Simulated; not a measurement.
## BeTe under changes of volume

One of the cells (21.254 Å³/atom); the others are scaled copies at fixed shape and fractional positions:

```xyz
2
Lattice="0.0000 2.7700 2.7700 2.7700 0.0000 2.7700 2.7700 2.7700 0.0000" Properties=species:S:1:pos:R:3 pbc="T T T"
Te    4.1550    4.1550    4.1550
Be    0.0000    0.0000    0.0000
```

```yaml
Program: an electronic-structure code
Functional: r2SCAN
Potentials_or_basis: all-electron LAPW, scalar-relativistic
Cutoff: 227 eV (chosen from the basis error)
Basis_error_allowed: 0.001 eV/atom
k_mesh: 8 × 8 × 8
Occupations: fermi-dirac, width 0.05 eV
Spin: no spin polarisation
```

| volume (Å³/atom) | energy over the lowest point (meV/atom) | pressure (GPa) | gap on the mesh (eV) |
| --- | --- | --- | --- |
| 19.979 | 70.86 | 9.5 | 2.04 |
| 20.404 | 48.31 | 7.6 | 2.10 |
| 20.829 | ? | ? | ? |
| 21.254 | 17.29 | 4.2 | 2.22 |
| 21.679 | 7.99 | 2.8 | 2.27 |
| 22.104 | 2.34 | 1.5 | 2.32 |
| 22.529 | 0.00 | 0.3 | 2.36 |

Task: What does the run at 20.829 Å³/atom give?

Result: Energy over the lowest point 30.60 meV/atom; pressure 5.8 GPa; gap on the mesh 2.16 eV.

Worked out: A Birch-Murnaghan fit of order 3 (a polynomial in V^(-2/3)) to the other rows has its minimum at 22.64 Å³/atom, just outside them, with B0 = V·E''(V) = 59 GPa and B' = 3.9. It gives 30.60 meV/atom at 20.829 Å³/atom, against the run's 30.60, and -dE/dV = 5.8 GPa, against 5.8. A straight line through the other rows of the gap, of slope 2.7 eV per unit of ln V, gives 2.16 eV, against the run's 2.16.

Energies are extrapolated to zero smearing.

Caveats: spin-orbit coupling is left out, which moves the levels of the heavy elements.

A mesh can miss the band edges.

Run times: 6 timed runs behind this (r2SCAN single point; inputs of 2 atoms) took 8.1 to 9 s of wall time each (median 8.7 s), on one thread of Arm Neoverse V2. Launch command: `dft run input.yaml --threads 1 --pin off --max-ram 3072MiB --backend cpu --events-out ev --progress --plain --runs-dir out`. The hosts were shared with other jobs. The program was a development build.
